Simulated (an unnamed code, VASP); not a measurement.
# Two plane-wave programs on AlAs

Contents of INCAR:

```
  ALGO = Fast
  EDIFF = 1E-6
  ENCUT = 520
  GGA = PE
  ISIF = 2
  ISMEAR = 0
  LASPH = T
  LCHARG = T
  LELF = T
  LREAL = F
  LVHAR = T
  LWAVE = F
  NBANDS = 11
  NELM = 100
  PREC = Accurate
  SIGMA = 0.15
```

KPOINTS

```
k-points
0
Gamma
  16 16 16
```

Contents of POSCAR:

```
AlAs
1.0
    0.0000000000      2.6484560000      2.5160332000
    2.6484560000      0.0000000000      2.5160332000
    2.6484560000      2.6484560000      0.0000000000
Al As
1 1
Direct
    0.5000000000      0.5000000000      0.5000000000
    0.0000000000      0.0000000000      0.0000000000
```

Input for the unnamed code:

```yaml
crystal:
  lattice:
    - [0.0, 2.648456, 2.5160332]
    - [2.648456, 0.0, 2.5160332]
    - [2.648456, 2.648456, 0.0]
  atoms:
    - { symbol: Al, position: [0.5, 0.5, 0.5] }
    - { symbol: As, position: [0.0, 0.0, 0.0] }
basis:
  ecutwfc: 420
kpoints:
  mp_grid: { grid: [16, 16, 16] }
hamiltonian:
  xc: pbe
scf:
  occupations: { method: gaussian, width: 0.15 }
output:
  forces: true
  stress: true
  eigenvalues: true
```

Change from the starting cell: strain +0.000 along x and y, -0.050 along z, atoms carried along.

Alike in both runs: task single point; functional PBE; k mesh 16 × 16 × 16; occupations gaussian, width 0.15 eV; no spin polarisation.

```csv
,VASP,unnamed code
version,VASP 6.6.1,unnamed code
potentials or method,"VASP PAW PBE potentials, release 64 (Al, As)","scalar-relativistic, plane waves, PAW"
plane-wave cutoff (eV),520,420
valence electrons in the cell,8,18
```

VASP gave:

* gap on the k mesh at the Fermi level (eV): none
* pressure (GPa): 5.8
* largest component of the traceless stress (GPa): 5.50

Problem. Which values does the unnamed code return?

Solution. gap on the k mesh at the Fermi level (eV): none; pressure (GPa): 5.5; largest component of the traceless stress (GPa): 5.42.

A gap of «none» marks a metal or a gap that the smearing closes. The two sets of potentials don't hold the same shells in valence.

Cost of the runs:

|  | unnamed code | VASP |
| --- | --- | --- |
| wall time | 9.8 s | not given |
| run on | 1 thread | 1 core |
| processor | not recorded | AMD EPYC 9R45 (Zen 5) |
| launch command | `dft run input.yaml --threads 1 --pin off --max-ram 1228MiB --backend cpu --events-out ev --progress --plain --runs-dir out` | `mpirun -np 1 vasp_std > vasp.out` |

Each time is that of a single run on a host shared with other jobs, which can slow it. A time includes anything else that the run computed. The unnamed code was a development build. These times show the scale of the cost.
